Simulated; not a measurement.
# Stress against strain in Na

```yaml
crystal:
  lattice:
    - [-2.11750, 2.11750, 2.11750]
    - [2.11750, -2.11750, 2.11750]
    - [2.11750, 2.11750, -2.11750]
  atoms:
    - { symbol: Na, position: [0.00000, 0.00000, 0.00000] }
```

The cell is a measured one (Crystallography Open Database entry 9011002); the temperature and pressure of the measurement aren't taken into account, and nothing was relaxed.

All numbers below come from an electronic-structure code, DFT, PBE, all-electron LAPW, scalar-relativistic.

Numerical set-up: a Γ-centred 12×12×12 k mesh, Fermi–Dirac smearing of 0.05 eV, basis error target 0.25 meV/atom, no spin polarisation.

The strain is applied along the Cartesian axes of the cell as listed (the other components stay zero). Fractional coordinates are held (clamped ions).

σ is the change of stress from the unstrained cell, whose pressure is -0.18 GPa (positive in compression); in σ tension is positive, so slopes are stress–strain coefficients at that pressure. In a metal the k mesh adds noise.

Only quantities that a quadratic follows smoothly over the whole series are listed; rougher ones are left out.

```
εxx = εyy  σzz (GPa)  σxx (GPa)
  -0.0300      -0.52      -0.46
  -0.0100      -0.17      -0.14
   0.0000       0.00       0.00
   0.0100       0.16       0.12
   0.0200       0.30       0.24
   0.0300       0.43       0.35
```

(1) Fit the series and read off the stiffness at zero strain.

(2) One run, at εxx = εyy = -0.0200, is withheld. Predict its row.

Results:

(1) Least-squares fits y = p0 + p1 x + p2 x² to the rows give σzz (GPa): p1 = 15.9, p2 = -50; σxx (GPa): p1 = 13.4, p2 = -58. So 2 C12 = 16 GPa and C11 + C12 = 13 GPa.

(2) The fits give -0.34, -0.30; the run gave -0.34, -0.29.

Cost: 7 timed runs behind this took 3.9 to 5.9 s of wall time each (median 4.8 s), on one thread of AMD EPYC 7B13 (Zen 3) or Arm Neoverse V2 (where recorded). Launch command of the longest: `dft run input.yaml --threads 1 --pin off --max-ram 3072MiB --backend cpu --events-out ev --progress --plain --runs-dir out`. Some hosts were shared, and the program was a development build.
